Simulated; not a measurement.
Relaxing SnF4

All numbers below come from DFT PBE, scalar-relativistic, plane waves, PAW. Cutoff 420 eV, Γ-centred k mesh, Gaussian smearing, no spin polarisation in the final step.

The start is a database structure of SnF4, space group I4/mmm (No. 139).

```
Sn F
1.0
    -2.02500    2.02500    3.96500
     2.02500   -2.02500    3.96500
     2.02500    2.02500   -3.96500
Sn F
1 4
Direct
  0.00000 0.00000 0.00000
  0.23700 0.23700 0.00000
  0.76300 0.76300 0.00000
  0.50000 0.00000 0.50000
  0.00000 0.50000 0.50000
```

Steps on the 6×6×6 mesh (5 atoms). 8 of 9 steps are shown, and the free energy counts from the last. Trial steps that were taken back and renewals of the plane-wave basis can be among the rows.

| step | ΔF (meV/atom) | V (Å³/atom) | P (GPa) | largest force component (eV/Å) |
| --- | --- | --- | --- | --- |
| 1 | 28.3 | 13.01 | 8.46 | 0.649 |
| 2 | 12.7 | 14.13 | 0.82 | 0.115 |
| 3 | 11.9 | 14.10 | 0.12 | 0.027 |
| 4 | 3.1 | 14.10 | 1.21 | 0.018 |
| 6 | 4.1 | 14.67 | 0.05 | 0.020 |
| 7 | 0.4 | 14.67 | 0.22 | 0.015 |
| 8 | 1.0 | 14.87 | -0.01 | 0.036 |
| 9 | 0.0 | 14.87 | 0.02 | 0.038 |

A final relaxation ran on a 8×8×8 mesh. The relaxed crystal, I4/mmm (No. 139):

Space group I4/mmm (No. 139). a = 4.160 Å, b = 4.160 Å, c = 8.728 Å, α = 90.00°, β = 90.00°, γ = 90.00°
| atom | site | symmetry | x | y | z |
| --- | --- | --- | --- | --- | --- |
| Sn | 2a | 4/mmm | 0.0000 | 0.0000 | 0.0000 |
| F | 4e | 4mm | 0.0000 | 0.0000 | 0.2176 |
| F | 4c | mmm. | 0.0000 | 0.5000 | 0.0000 |

| Property | Result |
| --- | --- |
| Volume per atom | 15.1 Å³ |
| Density | 4.3 g/cm³ |
| Energy over the elements | -2.354 eV/atom |
| Gap on the 8×8×8 mesh | 3.25 eV |

Formation energies are uncorrected and refer to the elements' standard structures at the same level (F₂ as a molecule).

The final run used a 8×8×8 mesh on its 5-atom cell and 0.02 eV smearing. Weakly bound directions are ill-defined at this level, which has no dispersion term.

Symmetry constrained the relaxation, so the result can be a saddle point.

Cost: 3 runs of about 0.93 core-minutes in all, on AMD EPYC 7B13 (Zen 3) (shared hosts).